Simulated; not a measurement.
**TlF squeezed and stretched**

A database entry relaxed whole under r2SCAN (Pbcm):

```yaml
crystal:
  lattice:
    - [6.21853, 0.00000, 0.00000]
    - [0.00000, 5.59355, 0.00000]
    - [0.00000, 0.00000, 5.03526]
  atoms:
    - { symbol: Tl, position: [0.25263, 0.00857, 0.25000] }
    - { symbol: Tl, position: [0.74737, 0.99143, 0.75000] }
    - { symbol: Tl, position: [0.25263, 0.49143, 0.75000] }
    - { symbol: Tl, position: [0.74737, 0.50857, 0.25000] }
    - { symbol: F, position: [0.86582, 0.08014, 0.25000] }
    - { symbol: F, position: [0.13418, 0.91986, 0.75000] }
    - { symbol: F, position: [0.86582, 0.41986, 0.75000] }
    - { symbol: F, position: [0.13418, 0.58014, 0.25000] }
```

The cell was scaled uniformly, its shape held, and the atoms relaxed at each volume with plane-wave PAW DFT (r2SCAN, 500 eV, 6×6×6 Γ-centred mesh, fermi-dirac occupations of width 0.020 eV; no spin, no spin-orbit coupling). One row is withheld.

| volume (Å³/atom) | energy over the lowest (meV/atom) | pressure (GPa) |
| --- | --- | --- |
| 20.579 | 4.8 | 1.26 |
| 21.017 | 2.0 | 0.77 |
| 21.455 | 0.5 | 0.39 |
| 21.893 | 0.0 | 0.00 |
| 22.331 | 0.4 | -0.30 |
| 22.769 | ? | ? |
| 23.207 | 3.3 | -0.74 |

Fit the pressures of the other rows to the third-order Birch-Murnaghan form.

With f = [(V₀/V)^(2/3) − 1]/2 and P = 3B₀f(1 + 2f)^(5/2)[1 + 3(B₀′ − 4)f/2], least squares gives V₀ = 21.91 Å³ an atom, B₀ = 16.1 GPa and B₀′ = 7.3; the rows miss the fit by 0.02 GPa. The slope of the energies differs from these pressures by less than 0.05 GPa.

What does the withheld row hold?

The fit gives -0.54 GPa at 22.769 Å³; the run gave -0.54 GPa and 1.5 meV an atom.

Caveats: the shape of the cell was held, so B₀ is an upper bound where the axes differ in stiffness; 0 K, fixed nuclei; the symmetry was kept, and this need not be the phase that is stable at 0 K; one mesh for all volumes; no dispersion correction, so weakly bound layers stand too far apart; pressure is positive in compression.

Run times: 8 timed runs behind this (inputs of 8 atoms) took 3.2 to 7.8 min of wall time each (median 6.9 min), on 2 threads of Arm Neoverse N1. Launch command: `dft run input.yaml --threads 2 --pin off --max-ram 5632MiB --backend cpu --events-out ev --progress --plain --runs-dir out`. The hosts were shared with other jobs. The program was a development build.
